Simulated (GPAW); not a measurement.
The system is Cd.

```
CELL_PARAMETERS angstrom
-1.78432 1.78432 1.78432
1.78432 -1.78432 1.78432
1.78432 1.78432 -1.78432
ATOMIC_POSITIONS crystal
Cd 0.00000 0.00000 0.00000
```

This isn't the form of Cd at room conditions, which is hcp.

| Item | Value |
| --- | --- |
| Program | GPAW 26.7.0 |
| Task | relaxation of cell and atoms |
| Functional | BLYP |
| Potentials or basis | PAW data sets generated in the run's folder for this functional |
| Cutoff | 600 eV |
| Basis | pw |
| k mesh | 10 × 10 × 10 |
| Occupations | fermi-dirac, width 0.05 eV |
| Spin | no spin polarisation |

At the start: pressure 5.8 GPa; volume 22.72 Å³/atom.

Q: Where does the relaxation end?

A: Over 5 steps the energy falls by 69.1 meV/atom and the volume is 27.40 Å³/atom (+20.6 %); space group Im-3m (No. 229, to 0.05 Å).

The path:
| step | energy change (eV) | largest force (eV/Å) | pressure (GPa) | volume (Å³) |
| --- | --- | --- | --- | --- |
| 1 | 0.0000 | 0.0000 | 5.80 | 22.72 |
| 2 | -0.0255 | 0.0000 | 4.18 | 23.54 |
| 3 | -0.0653 | 0.0000 | 0.91 | 26.12 |
| 4 | -0.0687 | 0.0000 | 0.27 | 27.00 |
| 5 | -0.0691 | 0.0000 | 0.04 | 27.40 |

Final structure:
```
Cd
1.0
    -1.89913    1.89913    1.89913
     1.89913   -1.89913    1.89913
     1.89913    1.89913   -1.89913
Cd
1
Direct
  0.00000 0.00000 0.00000
```

Caveat: the real-space grid changes only in steps as the cell moves; the volume moved by over 15 % at a fixed basis, so the end points are rough.

Cost: the BLYP cell relaxation behind this took 36 s of wall time on one thread of Arm Neoverse V2. The host was shared with other jobs, which can slow a run.
